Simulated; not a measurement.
# In2O3 (R-3c): Te in place of O, part 2 of 2

What happens around Te in place of O in In2O3 (R-3c)? The defect sits in a supercell of 40 host atoms, whose cell is held.

DFT PBE, scalar-relativistic, plane waves, PAW. The steps go on from the part before.

### 3 The log goes on: Te_O, charge +0, atoms relaxed at the host's cell

Output, continued:

```text
  atom  37  O      0.00773461    -0.00571583     0.00706688
  atom  38  O     -0.01088344     0.00713062    -0.00994330
  atom  39  O      0.00650003    -0.00802401     0.00549942
  atom  40  O     -0.00572956     0.00787574    -0.00756720
  max |Σ_I F_I| component: 3.45e-5 eV/Å
--- Band table (eV) ---
  k-point 0: bands = ["-25.6352", "-25.6326", "-25.5544", "-25.5233", "-25.5080", "-8.7064", "-8.6646", "-8.2860", "-8.0920", "-8.0586", "-7.9556", "-7.8725", "-7.7650", "-7.7256", "-7.6699", "-7.6592", "-7.6155", "-7.5757", "-7.5563", "-7.5120", "-7.4903", "-7.4521", "-7.4202", "-7.4052", "-7.3004", "-7.2744", "-7.2159", "-7.1664", "-3.9300", "-3.6750", "-3.6442", "-3.5596", "-3.5560", "-3.5323", "-3.4756", "-3.4579", "-3.4369", "-3.4290", "-3.4095", "-3.3878", "-3.3782", "-3.3641", "-3.3530", "-3.3446", "-3.3408", "-3.3259", "-3.3022", "-3.2995", "-3.2869", "-3.2720", "-3.2711", "-3.2616", "-3.2473", "-3.2376", "-3.2302", "-3.2263", "-3.2257", "-3.2047", "-3.1964", "-3.1911", "-3.1754", "-3.1624", "-3.1534", "-3.1423", "-3.1366", "-3.1274", "-3.1126", "-3.0968", "-3.0884", "-3.0826", "-3.0679", "-3.0492", "-3.0442", "-3.0297", "-3.0165", "-3.0102", "-3.0074", "-2.9955", "-2.9745", "-2.9680", "-2.9600", "-2.9524", "-2.9395", "-2.9337", "-2.9221", "-2.9165", "-2.9015", "-2.8914", "-2.8756", "-2.8671", "-2.8557", "-2.8363", "-2.8179", "-2.8144", "-2.7845", "-2.7355", "-2.6716", "-2.6339", "-2.5825", "-2.5698", "-2.5120", "-2.3967", "-2.3379", "-2.1780", "-2.1401", "-2.0931", "-2.0356", "-2.0049", "-0.2795", "3.5291", "3.7483", "3.7775", "3.8471", "4.1601", "4.3800", "4.4055", "4.4551", "4.5102", "4.6120", "4.7261", "4.8233", "5.0480", "5.1714", "5.2367", "5.2599", "5.4119", "5.7159", "5.7805", "5.8438", "6.1552", "6.2473", "6.3256", "6.3487", "6.4144", "6.4478", "6.5520", "6.6413", "6.6840", "6.7605", "6.9024", "6.9395", "6.9820", "7.0984", "7.2138", "7.2419", "7.2691", "7.2879", "7.4204", "7.4617", "7.5677", "7.5832", "7.6124", "7.6369", "7.7084", "7.7844", "7.8079", "7.9233", "8.0220", "8.1596", "8.1873", "8.2412", "8.2938", "8.3735", "8.4126", "8.4990", "8.5329", "8.5796", "8.5978", "8.6106", "8.6467", "8.6668", "8.7129", "8.7388", "8.7810", "8.8290", "8.8386", "8.8805", "8.9522", "9.5444", "9.8362", "9.9086", "11.5881", "13.4327", "13.5228", "13.6647", "13.7204", "13.9913", "14.1731", "14.3031", "14.3709", "14.5331", "14.6106", "14.8007", "15.0051", "15.1008", "15.2309", "15.6018", "15.7698", "16.0233", "16.4657", "16.7681", "17.0078", "17.0710", "17.3362", "17.4196", "17.6344", "17.6839", "17.6870", "17.7843", "17.9852", "18.1173", "18.2876", "18.3164", "18.4131", "18.4594", "18.6661", "18.7267", "18.7625", "18.8464", "19.0638", "19.3231"]
  k-point 1: bands = ["-25.6352", "-25.6326", "-25.5544", "-25.5233", "-25.5080", "-8.7051", "-8.6643", "-8.2854", "-8.1018", "-8.0525", "-7.9628", "-7.8640", "-7.7657", "-7.7156", "-7.6929", "-7.6418", "-7.6116", "-7.5919", "-7.5397", "-7.5271", "-7.4768", "-7.4522", "-7.4214", "-7.4063", "-7.3067", "-7.2827", "-7.2070", "-7.1641", "-3.9306", "-3.6855", "-3.6198", "-3.5782", "-3.5416", "-3.5368", "-3.4883", "-3.4512", "-3.4468", "-3.4278", "-3.4104", "-3.3889", "-3.3714", "-3.3630", "-3.3532", "-3.3380", "-3.3260", "-3.3237", "-3.3093", "-3.3028", "-3.2892", "-3.2749", "-3.2677", "-3.2645", "-3.2576", "-3.2443", "-3.2386", "-3.2275", "-3.2193", "-3.2094", "-3.1882", "-3.1839", "-3.1752", "-3.1673", "-3.1539", "-3.1494", "-3.1356", "-3.1222", "-3.1155", "-3.1006", "-3.0927", "-3.0807", "-3.0704", "-3.0584", "-3.0543", "-3.0341", "-3.0262", "-3.0141", "-3.0021", "-2.9935", "-2.9818", "-2.9711", "-2.9556", "-2.9519", "-2.9458", "-2.9285", "-2.9257", "-2.9128", "-2.8993", "-2.8889", "-2.8753", "-2.8600", "-2.8363", "-2.8226", "-2.8068", "-2.7561", "-2.7443", "-2.7148", "-2.6678", "-2.6497", "-2.6202", "-2.5995", "-2.5236", "-2.4089", "-2.3446", "-2.2108", "-2.1204", "-2.0889", "-2.0403", "-2.0011", "-0.2837", "3.5982", "3.7731", "3.9239", "4.0215", "4.1142", "4.2142", "4.2610", "4.3493", "4.4511", "4.4667", "4.5305", "4.7357", "5.1515", "5.2549", "5.4379", "5.5320", "5.6343", "5.7768", "5.8543", "5.9007", "5.9812", "6.0788", "6.1639", "6.2745", "6.4111", "6.4997", "6.5433", "6.6759", "6.7405", "6.8353", "6.8529", "6.8783", "6.9597", "6.9975", "7.1016", "7.1633", "7.2141", "7.2756", "7.3210", "7.4610", "7.5911", "7.6649", "7.7194", "7.7509", "7.8168", "7.8889", "7.9188", "7.9900", "8.0763", "8.1698", "8.2038", "8.2802", "8.3030", "8.3624", "8.4022", "8.4541", "8.4802", "8.5001", "8.5412", "8.5708", "8.5900", "8.6423", "8.6756", "8.7253", "8.7552", "8.8169", "8.8517", "8.8657", "8.9261", "9.5434", "9.7598", "9.9517", "11.7667", "13.2190", "13.3811", "13.4659", "13.8182", "14.1313", "14.2906", "14.4303", "14.5585", "14.6233", "14.7723", "14.8370", "15.0119", "15.1581", "15.3477", "15.6440", "16.0057", "16.1120", "16.2399", "16.4268", "16.5265", "16.6749", "16.9665", "17.0684", "17.2783", "17.4499", "17.7834", "17.9346", "18.1268", "18.1996", "18.4231", "18.5412", "18.6185", "18.7198", "18.8443", "18.9525", "19.0352", "19.1308", "19.2343", "19.2791"]
  k-point 2: bands = ["-25.6352", "-25.6326", "-25.5544", "-25.5233", "-25.5080", "-8.7053", "-8.6640", "-8.2840", "-8.1108", "-8.0436", "-7.9675", "-7.8572", "-7.7644", "-7.7303", "-7.6683", "-7.6561", "-7.6068", "-7.5952", "-7.5495", "-7.5027", "-7.4914", "-7.4635", "-7.4161", "-7.4099", "-7.3028", "-7.2670", "-7.2231", "-7.1598", "-3.9298", "-3.6715", "-3.6460", "-3.5607", "-3.5496", "-3.5409", "-3.4762", "-3.4601", "-3.4413", "-3.4275", "-3.4107", "-3.3868", "-3.3726", "-3.3610", "-3.3504", "-3.3455", "-3.3325", "-3.3201", "-3.3144", "-3.3020", "-3.2842", "-3.2824", "-3.2750", "-3.2640", "-3.2515", "-3.2460", "-3.2431", "-3.2228", "-3.2060", "-3.2008", "-3.1997", "-3.1844", "-3.1810", "-3.1679", "-3.1502", "-3.1485", "-3.1295", "-3.1223", "-3.1199", "-3.0975", "-3.0872", "-3.0792", "-3.0704", "-3.0658", "-3.0468", "-3.0460", "-3.0277", "-3.0220", "-3.0069", "-2.9879", "-2.9726", "-2.9696", "-2.9605", "-2.9541", "-2.9420", "-2.9282", "-2.9162", "-2.9095", "-2.9012", "-2.8920", "-2.8786", "-2.8542", "-2.8301", "-2.8254", "-2.7922", "-2.7482", "-2.7315", "-2.7084", "-2.6926", "-2.6670", "-2.6266", "-2.6029", "-2.5578", "-2.4179", "-2.2636", "-2.2448", "-2.1183", "-2.0865", "-2.0434", "-2.0063", "-0.2829", "3.5818", "3.7910", "3.8916", "4.0509", "4.1420", "4.1839", "4.2358", "4.3107", "4.4034", "4.5353", "4.6655", "4.8073", "5.0817", "5.1936", "5.3617", "5.5198", "5.6677", "5.7488", "5.8940", "5.9045", "5.9960", "6.0978", "6.1137", "6.2339", "6.2920", "6.4946", "6.5947", "6.6767", "6.6992", "6.8290", "6.8638", "6.9089", "6.9809", "7.0896", "7.1516", "7.1885", "7.1969", "7.2368", "7.3335", "7.5060", "7.6180", "7.6762", "7.7231", "7.8020", "7.8657", "7.8730", "7.9307", "7.9947", "8.0533", "8.0563", "8.2011", "8.3101", "8.3217", "8.3439", "8.3690", "8.4312", "8.4632", "8.5084", "8.5235", "8.5556", "8.6224", "8.6413", "8.6954", "8.7404", "8.7689", "8.7934", "8.8017", "8.8689", "8.9536", "9.4492", "9.8440", "9.9595", "11.7445", "13.2205", "13.3412", "13.5233", "13.9212", "14.0602", "14.2166", "14.3130", "14.5478", "14.6274", "14.7356", "14.9313", "14.9949", "15.2402", "15.4787", "15.5868", "15.9501", "16.0805", "16.2439", "16.3714", "16.5216", "16.7516", "16.9665", "17.1928", "17.5056", "17.5253", "17.5709", "17.9406", "18.0246", "18.2127", "18.2681", "18.3671", "18.6293", "18.7224", "18.8277", "18.9286", "19.0406", "19.1458", "19.2122", "19.2709"]
--- Relaxed structure (9 steps of the walk, 9 accepted, 0 SCFs on fresh bases) ---
  F+E_penalty+E_count = -109594.12285297 eV   max|allowed force component| = 2.112e-2 eV/Å
  atoms:
    - { symbol: In, position: [0.6453010772102115, 0.6356691156252802, 0.642125733450766] }
    - { symbol: In, position: [0.1445718656511887, 0.13890750529269377, 0.6462289020340303] }
    - { symbol: In, position: [0.14129590294482164, 0.6620359332647823, 0.13158983746780709] }
    - { symbol: In, position: [0.6379278199670231, 0.1352424012117409, 0.12239787681538414] }
    - { symbol: In, position: [0.8684101625321928, 0.8379640667352174, 0.8587040970551781] }
    - { symbol: In, position: [0.35377109796596956, 0.3610924947073061, 0.855428134348811] }
    - { symbol: In, position: [0.3578742665492338, 0.8643308843747195, 0.3546989227897882] }
    - { symbol: In, position: [0.877602123184616, 0.36475759878825903, 0.3620721800329769] }
    - { symbol: In, position: [0.30319822419837067, 0.3869842395714482, 0.34606769077784644] }
    - { symbol: In, position: [0.8563718598132619, 0.862500968373055, 0.35824468308922824] }
    - { symbol: In, position: [0.8671774555095508, 0.3640201842419764, 0.8599616178759933] }
    - { symbol: In, position: [0.3618627135322927, 0.8501548570499733, 0.8548631502762021] }
    - { symbol: In, position: [0.14003838212400635, 0.13597981575802345, 0.13282254449044906] }
    - { symbol: In, position: [0.6417553169107715, 0.6374990316269449, 0.14362814018673814] }
    - { symbol: In, position: [0.6539323092221535, 0.11301576042855183, 0.6968017758016292] }
    - { symbol: In, position: [0.14513684972379776, 0.6498451429500265, 0.6381372864677071] }
    - { symbol: Te, position: [0.5791449771229249, 0.25, 0.4208550228770749] }
    - { symbol: O, position: [0.1032973106505004, 0.7506522027501956, 0.3939581716626122] }
    - { symbol: O, position: [0.1044362931909315, 0.25, 0.8955637068090684] }
    - { symbol: O, position: [0.6060418283373876, 0.7493477972498043, 0.8967026893494991] }
    - { symbol: O, position: [0.23305472537697802, 0.40275700877779247, 0.6032765971723364] }
    - { symbol: O, position: [0.7606212403983389, 0.8863925407305997, 0.6095982316327087] }
    - { symbol: O, position: [0.752885951724436, 0.3986107872128181, 0.09771554537955274] }
    - { symbol: O, position: [0.2544689249589885, 0.9005995864357474, 0.09620460959563715] }
    - { symbol: O, position: [0.390401768367291, 0.6136074592694003, 0.23937875960166088] }
    - { symbol: O, position: [0.9022844546204472, 0.10138921278718199, 0.24711404827556396] }
    - { symbol: O, position: [0.9037953904043625, 0.5994004135642523, 0.745531075041011] }
    - { symbol: O, position: [0.3967234028276633, 0.09724299122220748, 0.7669452746230216] }
    - { symbol: O, position: [0.40345685631116646, 0.75, 0.5965431436888331] }
    - { symbol: O, position: [0.9055999100328356, 0.2500868138208076, 0.610744964939525] }
    - { symbol: O, position: [0.8966726554596312, 0.7500000000000002, 0.10332734454036901] }
    - { symbol: O, position: [0.3892550350604748, 0.24991318617919256, 0.09440008996716459] }
    - { symbol: O, position: [0.6047475868251418, 0.39791298152226817, 0.768699091738305] }
    - { symbol: O, position: [0.10707671225948656, 0.8950413133774864, 0.7507294197807045] }
    - { symbol: O, position: [0.08909284970848341, 0.4115914745094942, 0.21958515075960333] }
    - { symbol: O, position: [0.6017452591053396, 0.8909960030813573, 0.24201689750366145] }
    - { symbol: O, position: [0.7579831024963382, 0.6090039969186426, 0.39825474089466] }
    - { symbol: O, position: [0.2313009082616948, 0.10208701847773169, 0.3952524131748578] }
    - { symbol: O, position: [0.24927058021929516, 0.6049586866225135, 0.892923287740513] }
    - { symbol: O, position: [0.7804148492403966, 0.08840852549050593, 0.9109071502915164] }
```

Wall time 2.2 min (8 threads of Arm Neoverse V1, shared host); peak memory 2 GiB.

Step by step:

```
step  energy from step 1 (eV/cell)  largest force component (eV/Å)
   1                        0.0000                         12.2678
   2                       -5.1006                          4.0710
   3                       -5.9783                          2.6878
   4                       -7.1549                          0.3217
   5                       -7.2204                          0.1749
   6                       -7.2341                          0.4724
   7                       -7.2419                          0.1401
   8                       -7.2494                          0.0211
   9                       -7.2494                          0.0211
```

Step 1 is the start. Step 9 solves the same geometry again.

The largest move, 0.50 Å, is shared by several atoms, In9 among them.

Result: free energy -109594.123 eV, gap on the mesh 1.63 eV.

Density in a lattice plane of the grid's cell (edges 8.10 and 8.10 Å, at 0.097 of the third edge), which holds In and O.

Ten even steps from ' ' (0.03 e/Å³) to '@' (11.08 e/Å³):
```
                                  ..--==::      
                                  ..++**--      
                  ....              ::::..      
                ::====..                        
                ::++++::    ..==++::            
    ..----..      ..::..    --%%@@++..          
    ::****::                ..==++--            
    ..----..                    ..              
                                                
                                                
        ..::::..                                
        ::++**::                                
        ..----..                                
                                        ..----..
                                        ::++**--
    ..::::                  ......      ..----..
    --****::                --**++::            
    ::++++::                --**++::            
      ....                    ....              
                                                
```
Columns run along the first of these edges and rows up along the second, over one cell in 24 and 20 even steps from the bottom left corner. Atoms in the plane (fractional): In at (0.65, 0.70), O at (0.90, 0.25), O at (0.40, 0.77), O at (0.23, 0.40), O at (0.78, 0.91).

ELF in the same plane.

Ten even steps from ' ' (0.00) to '@' (0.83):
```
  ..::::..                  ..::**@@%%%%@@@@--  
  ..----..    ..==++++--..    --##@@**==@@@@==  
    ......  ..++%%@@@@%%==......--%%@@@@@@%%--  
    ......  ::##@@####@@**::::::::::==**++--    
  ..::::::....##@@**++@@**..::    ..::....      
..::::....::..--@@@@@@@@==::..      ::..    ....
..::..    ..::..==####++::::::    ..::....::::::
..::::....::::............::::::::::::....::--::
....::::::::....      ..--++==--::::..    ..::..
    ..::==**##**--    --**%%%%##++::..          
    --##@@@@@@@@##::  --##%%%%##**--..          
    --%%@@++++@@%%--  ::**%%%%##**--    ..----::
--  ..##@@%%%%@@%%--  ..==**####++::  ::**%%%%##
##::..::++%%%%##==..    ::--====--....++@@@@@@@@
%%::..::....::..        ..::::::::....**@@**==@@
**::::....::..          ..::::::::::..++@@@@%%@@
::::..    ..::......::....::..    ::::::**@@@@##
..::::    ::::....::--::..::..    ..::....::--::
....::::::::....  ..::::..::--::::::..::..      
  ..........              ......::==%%@@%%==..  
```
Columns run along the first of these edges and rows up along the second, over one cell in 24 and 20 even steps from the bottom left corner. Atoms in the plane (fractional): In at (0.65, 0.70), O at (0.90, 0.25), O at (0.40, 0.77), O at (0.23, 0.40), O at (0.78, 0.91).

Both are smooth fields of the valence electrons: close to the nuclei they are not physical.

Maxima of ELF outside the ion cores: 0.85 beside O, off the lines to its neighbours, 0.6 Å from O; 0.85 in the shell around O, 0.6 Å from O; 0.71 beside Te, off the lines to its neighbours, 1.2 Å from Te.

### 4 The neighbours

| state | neighbours of the first change (round the atom where it ends) | largest move from the ideal sites (Å) | cell moment (μB) | gap on the mesh (eV) |
| --- | --- | --- | --- | --- |
| ideal sites | 2 In at 2.16, 2 In at 2.29 Å |  | 0.00 |  |
| charge 0 | 2 In at 2.53, 2 In at 2.65 Å | 0.51 | 0.00 | 1.63 |

### 5 Summary of results

The summary covers parts 1 to 2.

| quantity | value |
| --- | --- |
| formation energy, neutral | 6.72 eV |
| largest move, neutral | 0.51 Å |

In words: With atoms taken from and given to the elements' standard states, the neutral defect costs 6.72 eV; that is one limit of the chemical potentials, and it holds no correction for gases. In the neutral cell the 4 nearest neighbours move out by 0.37 Å on average. A cell of 40 atoms is small: the defect feels its images, and no test of size was made.
